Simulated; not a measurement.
## LuN under changes of volume

One of the cells (13.532 Å³/atom); the others are scaled copies at fixed shape and fractional positions:

```
Lu N
1.0
     0.00000    2.38300    2.38300
     2.38300    0.00000    2.38300
     2.38300    2.38300    0.00000
Lu N
1 1
Direct
  0.00000 0.00000 0.00000
  0.50000 0.50000 0.50000
```

```yaml
Program: an electronic-structure code
Functional: PBEsol
Potentials_or_basis: built-in PAW
Cutoff: "420 eV (not typed: the program's choice for these potentials)"
k_mesh: 10 × 10 × 10
Occupations: fermi-dirac, width 0.05 eV
Spin: no spin polarisation
```

```csv
volume (Å³/atom),energy over the lowest point (meV/atom),pressure (GPa)
12.720,3.43,4.0
12.991,0.00,0.0
13.262,3.07,-3.6
13.532,11.98,-6.9
13.803,26.16,-9.9
14.074,45.11,-12.5
14.344,?,?
```

Q: What does the run at 14.344 Å³/atom give?

A: Energy over the lowest point 68.28 meV/atom; pressure -14.9 GPa.

Worked out: A Birch-Murnaghan fit of order 3 (a polynomial in V^(-2/3)) to the other rows has its minimum at 12.99 Å³/atom with B0 = V·E''(V) = 184 GPa and B' = 4.1. It gives 68.24 meV/atom at 14.344 Å³/atom, against the run's 68.28, and -dE/dV = -14.9 GPa, against -14.9.

Energies are extrapolated to zero smearing.

Caveats: the PAW data sets come from PBE, with cores solved anew for the run's functional, which leaves a small shift of forces and pressure.

Timing: 7 timed runs behind this (PBEsol single point; inputs of 2 atoms) took 2.2 to 3.9 s of wall time each (median 2.5 s), on one thread of Intel Xeon at 2.3 GHz. Launch command: `dft run input.yaml --threads 1 --pin off --max-ram 3584MiB --backend cpu --events-out ev --progress --plain --runs-dir out`. The hosts were shared with other jobs. The program was a development build.
